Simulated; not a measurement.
# LuF3 (P-3m1): zero-pressure volume and bulk modulus with revPBE + D4

The task here is to estimate one member of a computed series from the others.

Program: an electronic-structure code. Level of theory: DFT revPBE + D4, scalar-relativistic, plane waves, PAW. These are calculated values, not measurements.

1 further run of the same task is left out (set aside as unsound or not needed).

## Starting point

Symmetry: P-3m1, No. 164, trigonal system. The conventional cell has a = 3.806 Å, b = 3.806 Å, c = 4.229 Å, α = 90.00°, β = 90.00°, γ = 120.00°. Around F (site symmetry 3m) lie 3 Lu at 2.26 Å. Around F (site symmetry -3m) lie 2 Lu at 2.11 Å. Lu (site symmetry -3m) has 8 F at 2.11 to 2.26 Å as nearest neighbours.

Structure file:

```
CELL_PARAMETERS angstrom
3.80615 0.00000 0.00000
-1.90308 3.29622 0.00000
0.00000 0.00000 4.22874
ATOMIC_POSITIONS crystal
F 0.33333 0.66667 0.62706
F 0.66667 0.33333 0.37294
F 0.00000 0.00000 0.00000
Lu 0.00000 0.00000 0.50000
```

At PBE, an earlier run found 7.85 GPa for this cell of 13.263 Å³/atom (8×8×6 mesh), gap on the mesh 6.85 eV. The cell is compressed at this level.

Set-up of the first run:

The input, input.yaml:

```yaml
crystal:
  lattice:
    - [3.8061502721, 0.0, 0.0]
    - [-1.903075136, 3.2962228263, 0.0]
    - [0.0, 0.0, 4.2287375103]
  atoms:
    - { symbol: F, position: [0.3333333333, 0.6666666667, 0.6270647787] }
    - { symbol: F, position: [0.6666666667, 0.3333333333, 0.3729352213] }
    - { symbol: F, position: [0.0, 0.0, 0.0] }
    - { symbol: Lu, position: [0.0, 0.0, 0.5] }
basis:
  ecutwfc: 420
  ecutrho_ratio: 4
kpoints:
  mp_grid: { grid: [8, 8, 6] }
hamiltonian:
  xc: revpbe
  dispersion: d4
scf:
  occupations: { method: gaussian, width: 0.05 }
output:
  forces: true
  stress: true
  eigenvalues: true
relax:
  f_tol: 0.02
  max_steps: 40
  cell: { stress_tol: 0.2, fix: [volume] }
```

Run with:

```bash
$ dft run input.yaml --threads 4 --pin off --max-ram 6144MiB --backend cpu --events-out ev --progress --plain --runs-dir out
```

Steps of the session up to this table: At the given cell; Stepping to 13.969 Å³/atom; Stepping to 14.397 Å³/atom; Stepping to 14.395 Å³/atom; Volume × 0.98 of the new zero; Volume × 1.02 of the new zero; Volume × 0.96 of the new zero; Volume × 1.04 of the new zero.

One of the session's tables, all rows but one given; the rest of the session is left out.

It belongs to the step «Energy and pressure against volume». 

| volume (Å³/atom) | energy (meV/atom) | pressure (GPa) |
| --- | --- | --- |
| 13.820 | 6.59 | 3.69 |
| 14.107 | 1.66 | 1.80 |
| 14.395 | 0.00 | 0.08 |
| 14.683 | ? | ? |
| 14.971 | 5.10 | -2.85 |

**Question.** Estimate the row for volume (Å³/atom) = 14.683.

Worked estimate for «energy (meV/atom)». A straight line through the neighbours (14.395, 0.00) and (14.971, 5.10) gives 0.00 + (5.10 − 0.00) × (14.683 − 14.395) / (14.971 − 14.395) = 2.55; a parabola fitted to 3 rows on both sides gives 1.15.

As computed: energy (meV/atom): 1.20; pressure (GPa): -1.45. In «energy (meV/atom)» the line misses by +1.35 and the parabola by -0.05.

Cost: 9 of the runs behind this (inputs of 4 atoms) needed 5 to 6.8 s of wall time each (median 5.9 s), on 4 threads of Arm Neoverse V1. For example: PBE fixed-volume relaxation, 5.9 s. The hosts were shared with other jobs. The program was a development build.
